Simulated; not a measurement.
# EuZn2Sb2 (P-3m1): further runs, part 2 of 2

Earlier steps stand in the parts before.

## (3) Relaxation of cell and atoms, r2SCAN+rVV10, collinear spin, ferromagnetic start

input.yaml reads:

```yaml
crystal:
  lattice:
    - [4.5108652591, 0.0, 0.0]
    - [-2.2554326296, 3.9065239075, 0.0]
    - [0.0, 0.0, 7.52254615]
  atoms:
    - { symbol: Eu, position: [0.0, 0.0, 0.0], spin: 7.0 }
    - { symbol: Sb, position: [0.3333333333, 0.6666666667, 0.26742567] }
    - { symbol: Sb, position: [0.6666666667, 0.3333333333, 0.73257433] }
    - { symbol: Zn, position: [0.3333333333, 0.6666666667, 0.63849701] }
    - { symbol: Zn, position: [0.6666666667, 0.3333333333, 0.36150299] }
hamiltonian:
  xc: r2scan
  pseudopotentials: { kind: paw }
  dispersion: rvv10
magnetization:
  spin_polarized: true
kpoints:
  mp_grid: { grid: [7, 7, 4] }
scf:
  occupations: { method: fermi_dirac, width: 0.05 }
output:
  forces: true
  stress: true
  eigenvalues: true
relax:
  f_tol: 0.01
  max_steps: 40
  cell: { stress_tol: 0.05 }
```

Potentials or basis: built-in PAW.

On the command line:

```sh
> dft run input.yaml --threads 2 --pin off --max-ram 5632MiB --backend cpu --events-out ev --progress --plain --runs-dir out
```

Standard output:

```text
Warning: RAYON_NUM_THREADS=2 ignored (pool sized by the plan → 2); use --threads N
Engine: dft, x86_64-unknown-linux-gnu
Pseudopotentials: kind: paw
Pseudopotential: Eu, paw, valence charge 17, recommended cutoff 500 eV (meta_gga), Eu.paw
Pseudopotential: Sb, paw, valence charge 15, recommended cutoff 500 eV (meta_gga), Sb.paw
Pseudopotential: Zn, paw, valence charge 12, recommended cutoff 500 eV (meta_gga), Zn.paw
Functional definition: r2SCAN+rVV10
  parameter k0 = 0.174
  parameter k1 = 0.065
  parameter a1 = 4.9479
  exchange = r2scan_x(k0 = k0, k1 = k1, a1 = a1)
[... 176 lines left out ...]
  k-point 1 ↑: bands = ["-32.7130", "-19.4026", "-19.4026", "-19.4010", "-19.4010", "-19.3655", "-19.3651", "-19.3615", "-19.3615", "-19.3602", "-19.3602", "-10.9958", "-10.8785", "-10.8785", "-1.3570", "-0.3795", "2.0280", "2.0280", "2.0742", "2.0742", "2.2064", "2.2064", "2.2352", "2.2827", "2.3469", "2.3469", "5.2094", "8.3523", "8.3523", "8.5858", "9.1463", "9.1463", "9.5923", "9.7434", "9.7434", "9.7971", "9.8027", "10.0531", "10.1563", "10.1563", "11.6341", "11.8457", "11.8457", "12.5750", "13.0580", "13.0580", "14.0169"]
  k-point 2 ↑: bands = ["-32.7130", "-19.4030", "-19.4030", "-19.4006", "-19.4006", "-19.3654", "-19.3652", "-19.3611", "-19.3611", "-19.3606", "-19.3606", "-10.9961", "-10.8785", "-10.8785", "-1.1541", "-0.6492", "2.0252", "2.0252", "2.0765", "2.0765", "2.1581", "2.2083", "2.2083", "2.2738", "2.3450", "2.3450", "6.0436", "7.5522", "8.7137", "8.7137", "8.7574", "8.7574", "9.6889", "9.7457", "9.7457", "9.7897", "9.7971", "9.8579", "9.9902", "9.9902", "11.6625", "11.7681", "11.7681", "13.1198", "13.8917", "13.8917", "14.1462"]
  k-point 27 ↓: bands = ["-29.0204", "-19.4072", "-19.4063", "-19.4058", "-19.4036", "-19.3719", "-19.3717", "-19.3693", "-19.3681", "-19.3677", "-19.3668", "-8.3648", "-8.3269", "-8.3137", "-0.1777", "0.0548", "2.1397", "2.1416", "2.1440", "2.1677", "2.1818", "2.2063", "2.2238", "2.3060", "2.4616", "2.6071", "4.4684", "4.7448", "6.2758", "7.0724", "7.7606", "8.2915", "11.7035", "11.7723", "13.4805", "13.9262", "14.0363", "14.6987", "15.0204", "15.5450", "15.9704", "15.9719", "16.1166", "16.1193", "16.2018", "16.2286", "16.3006"]
--- Relaxed structure (4 steps of the walk, 4 accepted, 1 SCFs on fresh bases) ---
  F+E_penalty+E_count = -28424.14824539 eV   max|allowed force component| = 3.085e-3 eV/Å   (the final SCF, on the basis selected at the relaxed cell)
  cell:  # Å, volume = 129.4710 Å³
    - [4.489634434939424, 2.8731514048756302e-11, -1.902620442760338e-33]
    - [-2.244817217494594, 3.888137474348569, 1.148052625831467e-33]
    - [-3.172905698658591e-33, 3.7885441178013022e-34, 7.416857628835971]
  atoms:
    - { symbol: Eu, position: [-7.612057475806208e-35, -9.531400926602789e-35, -9.224129391226437e-20] }
    - { symbol: Sb, position: [0.3333333333333333, 0.6666666666666666, 0.26519304090097634] }
    - { symbol: Sb, position: [0.6666666666666667, 0.33333333333333326, 0.7348069590990237] }
    - { symbol: Zn, position: [0.3333333333333333, 0.6666666666666666, 0.637997524433718] }
    - { symbol: Zn, position: [0.6666666666666667, 0.33333333333333326, 0.36200247556628196] }
```

Wall time 99 s (2 threads of Intel Xeon 6975P-C (Granite Rapids), shared host); peak memory 1.3 GiB.

Results:

```yaml
Free_energy: -28424.1482 eV
Relaxed_volume: 25.89 Å³/atom
Relaxed_cell: a = 4.490 Å, b = 4.490 Å, c = 7.417 Å, α = 90.00°, β = 90.00°, γ = 120.00°
Space_group_after_relaxing_to_0.05_Å: P-3m1 (No. 164)
Energy_gained_by_relaxing: 2.5 meV/atom
Ionic_steps: 5
Pressure_after_relaxing: 0.0 GPa
Largest_force_after_relaxing: 0.003 eV/Å
Band_gap_on_the_k_mesh: none (metal or under the smearing width)
Net_moment: 6.96 μB per cell
Absolute_moment: 7.18 μB per cell
Site_moments: Eu +6.87; Sb -0.03; Zn -0.01 μB
```

Forces in eV/Å, atoms in the order of the input:
```
Eu   0.000  0.000  0.000
Sb   0.000  0.000  0.000
Sb   0.000  0.000  0.000
Zn   0.000  0.000  0.003
Zn   0.000  0.000 -0.003
```

Step by step:
| step | energy change (eV) | largest force (eV/Å) | volume (Å³) |
| --- | --- | --- | --- |
| 1 | 0.0000 | 0.0360 | 132.56 |
| 2 | -0.0110 | 0.0239 | 128.31 |
| 3 | -0.0133 | 0.0056 | 129.52 |
| 4 | -0.0133 | 0.0031 | 129.47 |
| 5 | -0.0126 | 0.0031 | 129.47 |

Final structure:
```cif
data_structure
_symmetry_space_group_name_H-M 'P 1'
_symmetry_Int_Tables_number 1
_cell_length_a 4.4896
_cell_length_b 4.4896
_cell_length_c 7.4169
_cell_angle_alpha 90.000
_cell_angle_beta 90.000
_cell_angle_gamma 120.000
_cell_volume 129.47
loop_
_atom_site_label
_atom_site_type_symbol
_atom_site_fract_x
_atom_site_fract_y
_atom_site_fract_z
_atom_site_occupancy
Eu1 Eu 0.00000 0.00000 0.00000 1
Sb1 Sb 0.33333 0.66667 0.26519 1
Sb2 Sb 0.66667 0.33333 0.73481 1
Zn1 Zn 0.33333 0.66667 0.63800 1
Zn2 Zn 0.66667 0.33333 0.36200 1
```

Levels at points of the mesh, in eV from the Fermi level:
Spin up:
```tsv
k point	band 37	band 38	band 39	band 40	band 41	band 42
(0.00, 0.00, 0.00)	-0.19	0.31	0.31	0.52	1.17	1.54
(0.00, 0.00, -0.50)	-0.32	-0.25	-0.12	-0.12	1.55	1.66
```
Spin down:
| k point | band 29 | band 30 | band 31 | band 32 | band 33 | band 34 | band 35 | band 36 |
| --- | --- | --- | --- | --- | --- | --- | --- | --- |
| (0.00, 0.00, 0.00) | -1.81 | -0.33 | -0.29 | -0.29 | -0.15 | 1.56 | 1.83 | 2.28 |
| (0.00, 0.00, -0.50) | -1.27 | -1.27 | -1.17 | -1.17 | -0.20 | 1.41 | 2.21 | 2.21 |

Caveat: the magnetic or orbital state may not be the lowest; the plane-wave basis is chosen anew once the cell has moved, so the energies of steps on either side of that aren't comparable; spin-orbit coupling is left out, which moves the levels of the heavy elements; a cell with one magnetic atom can't hold antiferromagnetic order, which such compounds often take; without U or exact exchange the f levels are misplaced, which can close gaps and shift moments and volumes; pairwise dispersion overbinds metals, which lowers pressure and volume; the PAW data sets come from PBE, with cores solved anew for the run's functional, which leaves a small shift of forces and pressure. The state reached can hang on the start; a lower one may exist.
